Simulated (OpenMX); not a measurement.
# ZrSe2 (P-3m1) in OpenMX: further runs

One crystal, ZrSe2, is run at these levels: PBE, LDA; tasks: band structure.

Everything below comes from runs of OpenMX 3.8.5. Logs are shortened: lines on timing, memory, paths and dates and some standing lists are left out, and cuts for length are marked.

**Measured values to compare with.**

From “Stress-Tuned Optical Transitions in Layered 1T-MX2 (M= Hf, Zr, Sn; X= S, Se) Crystals”, 2022, arxiv:2210.12074, for a bulk crystal of ZrSe2: band gap 1.2 eV (indirect).

The runs below are set against these values where they give the same quantity.

## Step 1: The structure

Symmetry: P-3m1, No. 164, trigonal system. Conventional cell: a = 3.798 Å, b = 3.798 Å, c = 6.192 Å, α = 90.00°, β = 90.00°, γ = 120.00°. Zr (site symmetry -3m) is surrounded by 6 Se at 2.68 Å. Se (site symmetry 3m) has 3 Zr at 2.68 Å as nearest neighbours.

## Step 2: Band structure, PBE

File ZrSe2.dat:

```
System.CurrrentDirectory             ./
System.Name                          ZrSe2
DATA.PATH                            ./DFT_DATA13
level.of.stdout                      1
level.of.fileout                     1
Species.Number                       2
<Definition.of.Atomic.Species
  Zr  Zr7.0-s3p2d2f1         Zr_PBE13
  Se  Se7.0-s3p2d2f1         Se_PBE13
Definition.of.Atomic.Species>

Atoms.Number                         3
Atoms.SpeciesAndCoordinates.Unit     FRAC
<Atoms.SpeciesAndCoordinates
    1  Zr    0.0000000000    0.0000000000    0.0000000000   6.000  6.000
    2  Se    0.6666666667    0.3333333333    0.7500000000   3.000  3.000
    3  Se    0.3333333333    0.6666666667    0.2500000000   3.000  3.000
Atoms.SpeciesAndCoordinates>

Atoms.UnitVectors.Unit               Ang
<Atoms.UnitVectors
     3.7980000000    0.0000000000    0.0000000000
    -1.8990000000    3.2891644836    0.0000000000
     0.0000000000    0.0000000000    6.1920000000
Atoms.UnitVectors>

scf.XcType                           GGA-PBE
scf.SpinPolarization                 off
scf.ElectronicTemperature            580.226
scf.energycutoff                     400.0
scf.maxIter                          100
scf.EigenvalueSolver                 band
scf.Kgrid                            9 9 5
scf.Mixing.Type                      rmm-diisk
scf.Init.Mixing.Weight               0.05
scf.Min.Mixing.Weight                0.001
scf.Max.Mixing.Weight                0.3
scf.Mixing.History                   25
scf.Mixing.StartPulay                8
scf.criterion                        1.0e-8
scf.stress.tensor                    on
MD.Type                              nomd
Band.dispersion                      on
Band.Nkpath                          9
<Band.kpath
   11   0.000000  0.000000  0.000000    0.500000  0.000000  0.000000  G M
    7   0.500000  0.000000  0.000000    0.333333  0.333333  0.000000  M K
   13   0.333333  0.333333  0.000000    0.000000  0.000000  0.000000  K G
    6   0.000000  0.000000  0.000000    0.000000  0.000000  0.500000  G A
   11   0.000000  0.000000  0.500000    0.500000  0.000000  0.500000  A L
    7   0.500000  0.000000  0.500000    0.333333  0.333333  0.500000  L H
   13   0.333333  0.333333  0.500000    0.000000  0.000000  0.500000  H A
    6   0.500000  0.000000  0.500000    0.500000  0.000000  0.000000  L M
    6   0.333333  0.333333  0.000000    0.333333  0.333333  0.500000  K H
Band.kpath>
```

Potentials or basis: OpenMX 2013 PBE set, Zr7.0-s3p2d2f1, Se7.0-s3p2d2f1, grid cutoff 400 Ry.

Command:

```
$ openmx ZrSe2.dat -nt 1 > ZrSe2.std
```

ZrSe2.out:

```text
Required cutoff energy (Ryd) for 3D-grids = 400.0000
      Used cutoff energy (Ryd) for 3D-grids = 408.7435, 408.7435, 405.4737
  Num. of grids of a-, b-, and c-axes = 40, 40, 75

  Num.Grid1.    40
  Num.Grid2.    40
  Num.Grid3.    75

  Cell_Volume =    521.997000537409 (Bohr^3)
  GridVol     =      0.004349975004 (Bohr^3)
  Cell vectors (bohr) of the grid cell (gtv)
    gtv_a =  0.179429482616,  0.000000000000,  0.000000000000
    gtv_b = -0.089714741308,  0.155390490134,  0.000000000000
    gtv_c =  0.000000000000,  0.000000000000,  0.156015777617
    |gtv_a| =  0.179429482616
    |gtv_b| =  0.179429482617
    |gtv_c| =  0.156015777617

***********************************************************

***********************************************************
                  SCF history at MD= 1
***********************************************************

   SCF=   1  NormRD=  1.000000000000  Uele= -17.221636545493
   SCF=   2  NormRD=  1.100313230237  Uele= -17.282113447793
   SCF=   3  NormRD=  1.051539364020  Uele= -17.295857016885
   SCF=   4  NormRD=  0.546983891180  Uele= -17.448260385441
   SCF=   5  NormRD=  0.344901096308  Uele= -17.492328507143
   SCF=   6  NormRD=  0.241784393739  Uele= -17.491108153511
   SCF=   7  NormRD=  0.172346783456  Uele= -17.486645242318
   SCF=   8  NormRD=  0.123803502286  Uele= -17.483064152985
   SCF=   9  NormRD=  0.008675410702  Uele= -17.476128194674
   SCF=  10  NormRD=  0.015869027347  Uele= -17.466947994242
   SCF=  11  NormRD=  0.001218989479  Uele= -17.471764766876
   SCF=  12  NormRD=  0.000105937018  Uele= -17.471486559318
   SCF=  13  NormRD=  0.000014114788  Uele= -17.471447169565
   SCF=  14  NormRD=  0.000000775993  Uele= -17.471449411911
   SCF=  15  NormRD=  0.000000261655  Uele= -17.471449271428
   SCF=  16  NormRD=  0.000000061166  Uele= -17.471449251603
   SCF=  17  NormRD=  0.000000005506  Uele= -17.471449254026

***********************************************************
        Total energy (Hartree) at MD = 1
***********************************************************

  Uele.        -17.471449254026

  Ukin.         20.648679698289
  UH0.        -684.103363122737
  UH1.           0.016021894523
  Una.         -36.525313445361
  Unl.          12.415972614842
  Uxc0.         -6.615838372473
  Uxc1.         -6.615838372473
  Ucore.       632.239620332873
  Uhub.          0.000000000000
  Ucs.           0.000000000000
  Uzs.           0.000000000000
  Uzo.           0.000000000000
  Uef.           0.000000000000
  UvdW           0.000000000000
  Utot.        -68.540058772518

  Note:

  Utot = Ukin+UH0+UH1+Una+Unl+Uxc0+Uxc1+Ucore+Uhub+Ucs+Uzs+Uzo+Uef+UvdW

  Uene:   band energy
  Ukin:   kinetic energy
  UH0:    electric part of screened Coulomb energy
  UH1:    difference electron-electron Coulomb energy
  Una:    neutral atom potential energy
  Unl:    non-local potential energy
  Uxc0:   exchange-correlation energy for alpha spin
  Uxc1:   exchange-correlation energy for beta spin
  Ucore:  core-core Coulomb energy
  Uhub:   LDA+U energy
  Ucs:    constraint energy for spin orientation
  Uzs:    Zeeman term for spin magnetic moment
  Uzo:    Zeeman term for orbital magnetic moment
  Uef:    electric energy by electric field
  UvdW:   semi-empirical vdW energy

  (see also PRB 72, 045121(2005) for the energy contributions)

  Chemical potential (Hartree)      -0.194749994383

***********************************************************
           Eigenvalues (Hartree) of SCF KS-eq.
***********************************************************

   Chemical Potential (Hatree) =  -0.19474999438344
   Number of States            =  24.00000000000001
   Eigenvalues
              Up-spin           Down-spin

   kloop=0
   k1=  -0.44444 k2=  -0.44445 k3=  -0.40000

    1   -2.01995279061150  -2.01995279061150
    2   -1.21842505252905  -1.21842505252905
    3   -1.21476627523000  -1.21476627523000
    4   -1.21399901226365  -1.21399901226365
    5   -0.65185058602879  -0.65185058602879
    6   -0.63765060477858  -0.63765060477858
[... 22 lines left out ...]
    6   -0.63950800499334  -0.63950800499334
[... 10 lines left out ...]
   17   -0.01763391823077  -0.01763391823077
   18    0.02975227214911   0.02975227214911
   [... 60 higher levels ...]

   [... 200 further k-points ...]

   kloop=202
   k1=   0.00000 k2=  -0.00000 k3=   0.00000

    1   -2.02047023140085  -2.02047023140085
    2   -1.21628404645687  -1.21628404645687
    3   -1.21206981989362  -1.21206981989362
    4   -1.21203550263321  -1.21203550263321
    5   -0.68675470489035  -0.68675470489035
    6   -0.64047650850241  -0.64047650850241
[... 10 lines left out ...]
   17   -0.04304297249202  -0.04304297249202
   18   -0.01429914151626  -0.01429914151626
   [... 60 higher levels ...]

***********************************************************
                   Mulliken populations
***********************************************************

  Total spin moment (muB)   0.000000000

                    Up spin      Down spin     Sum           Diff
      1   Zr      5.720033341  5.720033341  11.440066682   0.000000000
      2   Se      3.139983329  3.139983329   6.279966659   0.000000000
      3   Se      3.139983329  3.139983329   6.279966659   0.000000000

 Sum of MulP: up   =    12.00000 down          =    12.00000
              total=    24.00000 ideal(neutral)=    24.00000

  Decomposed Mulliken populations

    1   Zr          Up spin      Down spin     Sum           Diff
            multiple
  s           0    0.998532870  0.998532870   1.997065741   0.000000000
   sum over m      0.998532870  0.998532870   1.997065741   0.000000000
  s           1    0.172844691  0.172844691   0.345689382   0.000000000
   sum over m      0.172844691  0.172844691   0.345689382   0.000000000
  s           2    0.001378375  0.001378375   0.002756751   0.000000000
   sum over m      0.001378375  0.001378375   0.002756751   0.000000000
   sum over m+mul  1.172755937  1.172755937   2.345511873   0.000000000
  px          0    0.992307548  0.992307548   1.984615097   0.000000000
  py          0    0.992327705  0.992327705   1.984655409   0.000000000
  pz          0    0.992387416  0.992387416   1.984774831   0.000000000
   sum over m      2.977022669  2.977022669   5.954045337   0.000000000
  px          1    0.090094512  0.090094512   0.180189024   0.000000000
  py          1    0.090134355  0.090134355   0.180268711   0.000000000
  pz          1    0.093063433  0.093063433   0.186126866   0.000000000
[... 93 lines left out ...]
  dxz         1   -0.000664140 -0.000664140  -0.001328281   0.000000000
  dyz         1   -0.000662764 -0.000662764  -0.001325528   0.000000000
   sum over m     -0.008928939 -0.008928939  -0.017857879   0.000000000
   sum over m+mul  0.044572671  0.044572671   0.089145341   0.000000000
  f5z^2-3r^2  0    0.000207954  0.000207954   0.000415909   0.000000000
  f5xz^2-xr^2 0    0.000179746  0.000179746   0.000359492   0.000000000
  f5yz^2-yr^2 0    0.000179285  0.000179285   0.000358570   0.000000000
  fzx^2-zy^2  0    0.000488614  0.000488614   0.000977228   0.000000000
  fxyz        0    0.000488894  0.000488894   0.000977788   0.000000000
  fx^3-3*xy^2 0   -0.000002027 -0.000002027  -0.000004054   0.000000000
  f3yx^2-y^3  0    0.000236074  0.000236074   0.000472148   0.000000000
   sum over m      0.001778540  0.001778540   0.003557079   0.000000000
   sum over m+mul  0.001778540  0.001778540   0.003557079   0.000000000

***********************************************************
       xyz-coordinates (Ang) and forces (Hartree/Bohr)
***********************************************************

<coordinates.forces
  3
    1    Zr     0.00000   0.00000   0.00000  -0.000000000065 -0.000000000000  0.000000000001
    2    Se     1.89900   1.09639   4.64400  -0.000066023507  0.000071197567 -0.008588764170
    3    Se    -0.00000   2.19278   1.54800   0.000066023574 -0.000071197567  0.008588764170
coordinates.forces>

***********************************************************
       Fractional coordinates of the final structure
***********************************************************

     1     Zr     0.00000000000000   0.00000000000000   0.00000000000000
     2     Se     0.66666666670000   0.33333333330000   0.75000000000000
     3     Se     0.33333333330000   0.66666666670000   0.25000000000000
```

Run time: 5.9 min. Hardware: 1 thread of Intel Xeon Platinum 8259CL at 2.50GHz (Skylake/Cascade Lake), shared host; peak memory 1 GiB.

What came out:

- Free energy: -1865.0706 eV
- Pressure: 2.2 GPa
- Largest force: 0.442 eV/Å
- Band gap on the k mesh: 0.33 eV, indirect (least direct gap 0.97 eV)
- Band gap along the path: 0.30 eV, indirect (least direct gap 0.97 eV)
- Mulliken charges: Zr +0.56; Se -0.28 e

Forces in eV/Å, atoms in the order of the input:
```
Zr   0.000  0.000  0.000
Se  -0.003  0.004 -0.442
Se   0.003 -0.004  0.442
```

Levels at the corners of the path, in eV from the valence-band top:
```tsv
point	band 10	band 11	band 12	band 13	band 14	band 15
Γ	-0.10	-0.10	0.00	0.97	0.97	1.51
M	-2.57	-2.16	-1.41	0.49	2.43	2.78
K	-2.35	-2.35	-1.81	1.62	2.52	2.53
Γ	-0.10	-0.10	0.00	0.97	0.97	1.51
A	-2.05	-0.26	-0.26	0.94	0.95	1.89
L	-2.56	-1.10	-1.02	0.30	2.42	2.76
H	-2.42	-2.04	-2.04	1.68	2.14	2.14
A|L	-2.05	-0.26	-0.26	0.94	0.95	1.89
M|K	-2.57	-2.16	-1.41	0.49	2.43	2.78
H	-2.42	-2.04	-2.04	1.68	2.14	2.14
```

Caveat: Mulliken charges move with the basis; this functional lacks dispersion, which binds the layers, so the pressure and a relaxed spacing across them are unreliable; the basis of atomic orbitals isn't converged, which shifts pressures, moduli and gaps.

## Step 3: Band structure, LDA

File ZrSe2.dat:

```
System.CurrrentDirectory             ./
System.Name                          ZrSe2
DATA.PATH                            ./DFT_DATA13
level.of.stdout                      1
level.of.fileout                     0
Species.Number                       2
<Definition.of.Atomic.Species
  Zr  Zr7.0-s3p2d2           Zr_CA13
  Se  Se7.0-s3p2d2           Se_CA13
Definition.of.Atomic.Species>

Atoms.Number                         3
Atoms.SpeciesAndCoordinates.Unit     FRAC
<Atoms.SpeciesAndCoordinates
    1  Zr    0.0000000000    0.0000000000    0.0000000000   6.000  6.000
    2  Se    0.6666666667    0.3333333333    0.7500000000   3.000  3.000
    3  Se    0.3333333333    0.6666666667    0.2500000000   3.000  3.000
Atoms.SpeciesAndCoordinates>

Atoms.UnitVectors.Unit               Ang
<Atoms.UnitVectors
     3.7980000000    0.0000000000    0.0000000000
    -1.8990000000    3.2891644836    0.0000000000
     0.0000000000    0.0000000000    6.1920000000
Atoms.UnitVectors>

scf.XcType                           LDA
scf.SpinPolarization                 off
scf.ElectronicTemperature            580.226
scf.energycutoff                     400.0
scf.maxIter                          100
scf.EigenvalueSolver                 band
scf.Kgrid                            9 9 5
scf.Mixing.Type                      rmm-diisk
scf.Init.Mixing.Weight               0.05
scf.Min.Mixing.Weight                0.001
scf.Max.Mixing.Weight                0.3
scf.Mixing.History                   25
scf.Mixing.StartPulay                8
scf.criterion                        1.0e-8
scf.stress.tensor                    on
MD.Type                              nomd
Band.dispersion                      on
Band.Nkpath                          9
<Band.kpath
    9   0.000000  0.000000  0.000000    0.500000  0.000000  0.000000  G M
    5   0.500000  0.000000  0.000000    0.333333  0.333333  0.000000  M K
   10   0.333333  0.333333  0.000000    0.000000  0.000000  0.000000  K G
    5   0.000000  0.000000  0.000000    0.000000  0.000000  0.500000  G A
    9   0.000000  0.000000  0.500000    0.500000  0.000000  0.500000  A L
    5   0.500000  0.000000  0.500000    0.333333  0.333333  0.500000  L H
   10   0.333333  0.333333  0.500000    0.000000  0.000000  0.500000  H A
    5   0.500000  0.000000  0.500000    0.500000  0.000000  0.000000  L M
    5   0.333333  0.333333  0.000000    0.333333  0.333333  0.500000  K H
Band.kpath>
```

Potentials or basis: OpenMX 2013 LDA set, Zr7.0-s3p2d2, Se7.0-s3p2d2, grid cutoff 400 Ry.

Command:

```
$ openmx ZrSe2.dat -nt 1 > ZrSe2.std
```

ZrSe2.out:

```text
Required cutoff energy (Ryd) for 3D-grids = 400.0000
      Used cutoff energy (Ryd) for 3D-grids = 408.7435, 408.7435, 405.4737
  Num. of grids of a-, b-, and c-axes = 40, 40, 75

  Num.Grid1.    40
  Num.Grid2.    40
  Num.Grid3.    75

  Cell_Volume =    521.997000537409 (Bohr^3)
  GridVol     =      0.004349975004 (Bohr^3)
  Cell vectors (bohr) of the grid cell (gtv)
    gtv_a =  0.179429482616,  0.000000000000,  0.000000000000
    gtv_b = -0.089714741308,  0.155390490134,  0.000000000000
    gtv_c =  0.000000000000,  0.000000000000,  0.156015777617
    |gtv_a| =  0.179429482616
    |gtv_b| =  0.179429482617
    |gtv_c| =  0.156015777617

***********************************************************

***********************************************************
                  SCF history at MD= 1
[... 246 lines left out ...]
  dxy         0    0.009680574  0.009680574   0.019361147   0.000000000
  dxz         0    0.012103646  0.012103646   0.024207292   0.000000000
  dyz         0    0.012103665  0.012103665   0.024207331   0.000000000
   sum over m      0.056832142  0.056832142   0.113664284   0.000000000
  d3z^2-r^2   1    0.000300086  0.000300086   0.000600171   0.000000000
  dx^2-y^2    1   -0.001215752 -0.001215752  -0.002431505   0.000000000
  dxy         1   -0.001215745 -0.001215745  -0.002431490   0.000000000
  dxz         1    0.003395149  0.003395149   0.006790299   0.000000000
  dyz         1    0.003395126  0.003395126   0.006790252   0.000000000
   sum over m      0.004658864  0.004658864   0.009317728   0.000000000
   sum over m+mul  0.061491006  0.061491006   0.122982012   0.000000000

***********************************************************
       xyz-coordinates (Ang) and forces (Hartree/Bohr)
***********************************************************

<coordinates.forces
  3
    1    Zr     0.00000   0.00000   0.00000   0.000000000043  0.000000000000  0.000000000003
    2    Se     1.89900   1.09639   4.64400   0.000000000735  0.000033547014 -0.004716589430
    3    Se    -0.00000   2.19278   1.54800  -0.000000000777 -0.000033547014  0.004716589429
coordinates.forces>

***********************************************************
       Fractional coordinates of the final structure
***********************************************************

     1     Zr     0.00000000000000   0.00000000000000   0.00000000000000
     2     Se     0.66666666670000   0.33333333330000   0.75000000000000
     3     Se     0.33333333330000   0.66666666670000   0.25000000000000
```

ZrSe2.std:

```text
*******************************************************
 Welcome to OpenMX   Ver. 3.8.5
 Copyright (C), 2002-2014, T. Ozaki
 OpenMX comes with ABSOLUTELY NO WARRANTY.
 This is free software, and you are welcome to
 redistribute it under the constitution of the GNU-GPL.
*******************************************************
[... 234 lines left out ...]
  Uzs   =       0.000000000000
  Uzo   =       0.000000000000
  Uef   =       0.000000000000
  UvdW  =       0.000000000000
  Utot  =     -68.693352244427

*******************************************************
             MD or geometry opt. at MD = 1
*******************************************************

outputting data on grids to files...

The calculation was normally finished.
```

It took 82 s on 1 thread of Arm Neoverse V2, shared host; peak memory 0.84 GiB.

What came out:

| Quantity | Value |
| --- | --- |
| Free energy | -1869.2427 eV |
| Pressure | -2.0 GPa |
| Largest force | 0.243 eV/Å |
| Band gap on the k mesh | 0.21 eV, indirect (least direct gap 0.85 eV) |
| Band gap along the path | 0.17 eV, indirect (least direct gap 0.85 eV) |
| Mulliken charges | Zr +0.73; Se -0.36 e |

Forces on the atoms (eV/Å):
```
Zr   0.000  0.000  0.000
Se   0.000  0.002 -0.243
Se   0.000 -0.002  0.243
```

Levels at the corners of the path, in eV from the valence-band top:
```tsv
point	band 8	band 9	band 10	band 11	band 12	band 13	band 14	band 15	band 16	band 17
Γ	-2.86	-2.86	-0.08	-0.08	0.00	0.85	0.85	1.38	4.21	4.21
M	-3.04	-2.80	-2.63	-2.21	-1.44	0.37	2.31	2.65	4.76	4.97
K	-3.68	-3.68	-2.41	-2.41	-1.85	1.50	2.43	2.43	4.01	4.01
Γ	-2.86	-2.86	-0.08	-0.08	0.00	0.85	0.85	1.38	4.21	4.21
A	-2.81	-2.81	-2.12	-0.25	-0.25	0.82	0.82	1.75	4.63	4.63
L	-3.71	-2.80	-2.64	-1.12	-1.03	0.17	2.31	2.63	4.39	5.17
H	-3.85	-3.49	-2.49	-2.09	-2.09	1.57	2.03	2.03	4.85	4.85
A|L	-2.81	-2.81	-2.12	-0.25	-0.25	0.82	0.82	1.75	4.63	4.63
M|K	-3.04	-2.80	-2.63	-2.21	-1.44	0.37	2.31	2.65	4.76	4.97
H	-3.85	-3.49	-2.49	-2.09	-2.09	1.57	2.03	2.03	4.85	4.85
```

Caveat: Mulliken charges move with the basis; the basis of atomic orbitals isn't converged, which shifts pressures, moduli and gaps.

## Step 4: Against experiment

Step 2. Against the measured gap of ZrSe2, 1.2 eV (indirect; quoted in “Stress-Tuned Optical Transitions in Layered 1T-MX2 (M= Hf, Zr, Sn; X= S, Se) Crystals”, 2022, arxiv:2210.12074), the calculated 0.30 eV is off by -0.90 eV. Spin-orbit coupling on Se, Zr is left out. The value is that of PBE in an atomic basis (OpenMX 2013 PBE set, Zr7.0-s3p2d2f1, Se7.0-s3p2d2f1, grid cutoff 400 Ry), whose error adds to the functional's,, without temperature or zero-point motion. Semilocal functionals fall short of measured gaps as a rule.

Step 3. Measured gap of ZrSe2: 1.2 eV (indirect; quoted in “Stress-Tuned Optical Transitions in Layered 1T-MX2 (M= Hf, Zr, Sn; X= S, Se) Crystals”, 2022, arxiv:2210.12074). This calculation gives 0.17 eV (-1.03 eV). So large a miss can be the level of theory's own, or it may mean another phase, state or a wrong row. Spin-orbit coupling on Se, Zr is left out. The value is that of LDA in an atomic basis (OpenMX 2013 LDA set, Zr7.0-s3p2d2, Se7.0-s3p2d2, grid cutoff 400 Ry), whose error adds to the functional's,, without temperature or zero-point motion. Semilocal functionals fall short of measured gaps as a rule.
